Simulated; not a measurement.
The system is EuMg2Bi2.

```
Bi Eu Mg
1.0
     4.77160    0.00000    0.00000
    -2.38580    4.13233    0.00000
     0.00000    0.00000    7.83650
Bi Eu Mg
2 1 2
Cartesian
  0.0000 2.7549 5.8780
  2.3858 1.3774 1.9585
  0.0000 0.0000 0.0000
  0.0000 2.7549 2.9183
  2.3858 1.3774 4.9182
```

Alike in all runs: program unnamed; functional PBE; potentials or basis built-in PAW; cutoff 420 eV (not typed: the program's choice for these potentials); k mesh 6 × 6 × 3; occupations fermi-dirac, width 0.05 eV.

Task: Only the start or the spin constraint differs. Which run ends lowest in energy?
A. collinear spin, ferromagnetic start of up to 1.8 μB; fixed moment 1.8
B. collinear spin, ferromagnetic start of up to 8.8 μB; fixed moment 8.8
C. collinear spin, ferromagnetic start of up to 5.2 μB; fixed moment 5.2
D. collinear spin, ferromagnetic start of up to 3.5 μB; fixed moment 3.5
E. collinear spin, ferromagnetic start of up to 10.5 μB; fixed moment 10.5
F. collinear spin, ferromagnetic start of up to 7 μB; fixed moment 7

Result: F.

```tsv
start	free energy over the lowest (meV/atom)	net moment (μB)	site or absolute moments (μB)	gap
collinear spin, program default start; fixed moment 0	1468.0	0.00	-	-
collinear spin, ferromagnetic start of up to 3.5 μB; fixed moment 3.5	795.4	3.50	Bi -0.13; Eu +4.89; Mg -0.08	-
collinear spin, ferromagnetic start of up to 8.8 μB; fixed moment 8.8	337.7	8.80	Bi +0.16; Eu +7.09; Mg +0.07	-
collinear spin, ferromagnetic start of up to 5.2 μB; fixed moment 5.2	278.6	5.20	Bi -0.13; Eu +6.46; Mg -0.08	-
collinear spin, ferromagnetic start of up to 1.8 μB; fixed moment 1.8	953.9	1.80	Bi -0.01; Eu +2.06; Mg -0.02	-
collinear spin, ferromagnetic start of up to 14 μB; fixed moment 14	2052.9	14.00	Bi +0.71; Eu +7.52; Mg +0.38	-
collinear spin, ferromagnetic start of up to 10.5 μB; fixed moment 10.5	804.2	10.50	Bi +0.34; Eu +7.25; Mg +0.16	-
collinear spin, ferromagnetic start of up to 7 μB; fixed moment 7	0.0	7.00	Bi -0.02; Eu +6.89; Mg -0.00	-
```

All polarised runs hold their moment fixed, so the table maps the energy against it. A still lower state may exist.

Caveats: spin-orbit coupling is left out, which moves the levels of the heavy elements; the total moment is fixed, so each spin has its own Fermi level; without U or exact exchange the f levels are misplaced, which can close gaps and shift moments and volumes; the magnetic or orbital state may not be the lowest (some runs).

Cost: 8 timed runs behind this (PBE single point; inputs of 5 atoms) needed 19 to 40 s of wall time each (median 25 s), on 2 threads of Arm Neoverse N1. Launch command: `dft run input.yaml --threads 2 --pin off --max-ram 5632MiB --backend cpu --events-out ev --progress --plain --runs-dir out`. The hosts were shared, and the program was a development build.
